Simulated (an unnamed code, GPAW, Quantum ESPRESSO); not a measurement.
# Sn2Pt: 3 runs at one level of theory

```
CELL_PARAMETERS angstrom
0.00000 3.21250 3.21250
3.21250 0.00000 3.21250
3.21250 3.21250 0.00000
ATOMIC_POSITIONS crystal
Pt 0.00000 0.00000 0.00000
Sn 0.75000 0.75000 0.75000
Sn 0.25000 0.25000 0.25000
```

Alike in all runs: task equation of state; functional LDA; k mesh 7 × 7 × 7; occupations fermi-dirac, width 0.05 eV; no spin polarisation; no spin-orbit coupling. LDA stands for any of its common fits.

```csv
program and potentials,plane-wave cutoff (eV),notes,equilibrium volume (Å³/atom),bulk modulus (GPa)
"unnamed code, all-electron LAPW, scalar-relativistic",-,-,?,?
"GPAW, the program's PAW data sets (release 1.2.1) made for this functional",600,-,21.84,117.1
"Quantum ESPRESSO, GBRV 1.5 LDA",925,-,21.92,117.6
```

Task: Estimate from the other rows what the run with the unnamed code, all-electron LAPW, scalar-relativistic gave.

Result: Equilibrium volume 21.93 Å³/atom; bulk modulus 117.4 GPa. The other rows, which needn't bracket it: equilibrium volume 21.84 to 21.92; bulk modulus 117.1 to 117.6.

The unnamed code was a development build. The version of Quantum ESPRESSO was 7.5.
